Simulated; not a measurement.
## PtS: band structure with BLYP

Crystal: PtS.

```
Pt S
1.0
     3.49446    0.00000    0.00000
     0.00000    3.49446    0.00000
     0.00000    0.00000    6.11629
Pt S
2 2
Direct
  0.00000 0.50000 0.00000
  0.50000 0.00000 0.50000
  0.00000 0.00000 0.25000
  0.00000 0.00000 0.75000
```

The cell comes from a database or a generator and needn't be the stable form of this composition.

```json
{
 "Program": "unnamed code",
 "Task": "band structure",
 "Functional": "BLYP",
 "Potentials or basis": "built-in PAW",
 "Cutoff": "420 eV (not typed: the program's choice for these potentials)",
 "k mesh": "8 × 8 × 5",
 "Occupations": "fermi-dirac, width 0.05 eV",
 "Spin": "no spin polarisation",
 "Path": "[[\"G\", \"X\", \"M\", \"G\", \"Z\", \"R\", \"A\", \"Z\"], [\"X\", \"R\"], [\"M\", \"A\"]]",
 "Points for each segment of the path": "14"
}
```

- Pressure: 10.4 GPa
- Band gap on the k mesh: 0.47 eV, direct
- Band gap along the path: 0.47 eV, direct

Stress tensor (GPa, compression positive):
```
 9.78  0.00  0.00
 0.00  9.78  0.00
 0.00  0.00 11.76
```

Levels at the corners of the path, in eV from the valence-band top:
```
point  band 21  band 22  band 23  band 24  band 25  band 26  band 27  band 28
    Γ    -2.07    -1.86    -1.77    -1.42     3.44     3.44     3.68     5.47
    X    -2.04    -0.90    -0.41    -0.31     1.53     2.67     2.82     5.12
    M    -2.26    -1.84     0.00     0.00     0.47     1.54     4.25     5.94
    Γ    -2.07    -1.86    -1.77    -1.42     3.44     3.44     3.68     5.47
    Z    -1.92    -1.92    -0.30    -0.30     1.58     1.58     5.75     5.75
    R    -1.97    -1.82    -1.78    -0.51     2.12     3.49     3.96     5.64
    A    -1.06    -1.06    -0.20    -0.20     1.75     1.75     3.52     3.52
    Z    -1.92    -1.92    -0.30    -0.30     1.58     1.58     5.75     5.75
    X    -2.04    -0.90    -0.41    -0.31     1.53     2.67     2.82     5.12
    R    -1.97    -1.82    -1.78    -0.51     2.12     3.49     3.96     5.64
    M    -2.26    -1.84     0.00     0.00     0.47     1.54     4.25     5.94
    A    -1.06    -1.06    -0.20    -0.20     1.75     1.75     3.52     3.52
```

Run time: 11 s on 2 threads of Intel(R) Xeon(R) Processor @ 2.50GHz (Skylake/Cascade Lake), with other jobs on the host, peak memory 0.44 GiB.

Caveat: spin-orbit coupling is left out, which moves the levels of the heavy elements; the PAW data sets come from PBE, with cores solved anew for the run's functional, which leaves a small shift of forces and pressure.
